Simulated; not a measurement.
# Mg2SnO4: the cell at several levels of theory

How does the equilibrium cell of Mg2SnO4, database structure depend on the functional? It is relaxed with PBE, r2SCAN and PBEsol.

Code: an electronic-structure code. PAW datasets, plane waves, zero pressure. Computed at 0 K without zero-point motion; spin polarisation is off.

### Step 1. The structure to begin with

Space group Fd-3m (No. 227), cubic; conventional cell a = 8.680 Å, 11.68 Å³ an atom. Mg has 6 O at 2.10 Å; Sn has 4 O at 2.00 Å; O has 1 Sn at 2.00 Å and 3 Mg at 2.10 Å.

As a file:

```
CELL_PARAMETERS angstrom
0.00000 4.33994 4.33994
4.33994 0.00000 4.33994
4.33994 4.33994 0.00000
ATOMIC_POSITIONS crystal
Mg 0.62500 0.62500 0.12500
Mg 0.62500 0.62500 0.62500
Mg 0.12500 0.62500 0.62500
Mg 0.62500 0.12500 0.62500
Sn 0.25000 0.25000 0.25000
Sn 0.00000 0.00000 0.00000
O 0.38274 0.85179 0.38274
O 0.85179 0.38274 0.38274
O 0.38274 0.38274 0.38274
O 0.86726 0.86726 0.39821
O 0.38274 0.38274 0.85179
O 0.86726 0.39821 0.86726
O 0.39821 0.86726 0.86726
O 0.86726 0.86726 0.86726
```

### Step 2. PBE: cell and atoms

input.yaml

```yaml
crystal:
  lattice:
    - [0.0, 4.339942, 4.339942]
    - [4.339942, 0.0, 4.339942]
    - [4.339942, 4.339942, 0.0]
  atoms:
    - { symbol: Mg, position: [0.625, 0.625, 0.125] }
    - { symbol: Mg, position: [0.625, 0.625, 0.625] }
    - { symbol: Mg, position: [0.125, 0.625, 0.625] }
    - { symbol: Mg, position: [0.625, 0.125, 0.625] }
    - { symbol: Sn, position: [0.25, 0.25, 0.25] }
    - { symbol: Sn, position: [0.0, 0.0, 0.0] }
    - { symbol: O, position: [0.38273567, 0.851793, 0.38273567] }
    - { symbol: O, position: [0.851793, 0.38273567, 0.38273567] }
    - { symbol: O, position: [0.38273567, 0.38273567, 0.38273567] }
    - { symbol: O, position: [0.86726433, 0.86726433, 0.398207] }
    - { symbol: O, position: [0.38273567, 0.38273567, 0.851793] }
    - { symbol: O, position: [0.86726433, 0.398207, 0.86726433] }
    - { symbol: O, position: [0.398207, 0.86726433, 0.86726433] }
    - { symbol: O, position: [0.86726433, 0.86726433, 0.86726433] }
kpoints:
  mp_grid: { grid: [6, 6, 6] }
hamiltonian:
  xc: pbe
scf:
  occupations: { method: fermi_dirac, width: 0.02 }
relax:
  f_tol: 0.005
  cell: {}
```

Log, cut to the lines that bear on the results:

```text
[...]
Pseudopotentials: kind: paw
Pseudopotential: Mg, paw, valence charge 10, recommended cutoff 420 eV (normal), Mg.paw
Pseudopotential: Sn, paw, valence charge 14, recommended cutoff 420 eV (normal), Sn.paw
Pseudopotential: O, paw, valence charge 6, recommended cutoff 420 eV (normal), O.paw
Functional definition: PBE
[...]
Crystal: 14 atoms, lattice volume = 163.486 Å³
Basis set: ecut = 420 eV, 3143 PW (Γ), exchange–correlation on 90×90×90 points (8 copies of the dense FFT grid, shifted against one another)
Bands: 72, of which v1, the nominal top of the filled ones, is band 58 counted from 1 (57 counted from 0)
Symmetry: 48 space group operations
[...]
    - { symbol: Sn, position: [5.687854855462427e-21, 1.115265657933856e-22, 1.6728984869007208e-21] }
    - { symbol: O, position: [0.38266472586771244, 0.8520058223968625, 0.3826647258677125] }
    - { symbol: O, position: [0.8520058223968625, 0.38266472586771244, 0.3826647258677125] }
    - { symbol: O, position: [0.38266472586771244, 0.38266472586771244, 0.38266472586771244] }
    - { symbol: O, position: [0.8673352741322875, 0.8673352741322875, 0.39799417760313727] }
    - { symbol: O, position: [0.38266472586771244, 0.38266472586771244, 0.8520058223968625] }
    - { symbol: O, position: [0.8673352741322875, 0.39799417760313727, 0.8673352741322876] }
    - { symbol: O, position: [0.39799417760313727, 0.8673352741322875, 0.8673352741322876] }
    - { symbol: O, position: [0.8673352741322875, 0.8673352741322875, 0.8673352741322875] }
```

Run time: 13 s. Hardware: 1 × NVIDIA H100 80GB HBM3 with 2 threads of AMD EPYC 7R13 (Zen 3), shared host; peak host memory 1.2 GiB.

The path of the relaxation:

| step | energy change (meV/atom) | largest force (eV/Å) | pressure (GPa) | volume (Å³/atom) |
| --- | --- | --- | --- | --- |
| 1 | 0.0 | 0.0225 | -0.43 | 11.678 |
| 2 | -0.1 | 0.0007 | -0.10 | 11.656 |
| 3 | -0.2 | 0.0012 | -0.01 | 11.649 |
| 4 | -0.1 | 0.0012 | -0.03 | 11.649 |

Step 4 solves the same cell on a plane-wave basis chosen anew, so the energy can jump there without a move.

The table lists every geometry solved, with passes on a fresh basis, whose energies don't compare exactly with the rows above.

```
                       before   after   change
                a (Å)   8.680   8.673  -0.08 %
     volume (Å³/atom)  11.678  11.649  -0.25 %
shortest distance (Å)   1.996   1.993  -0.14 %
          space group   Fd-3m   Fd-3m     same
```

(Continued in part 2 of 3.)
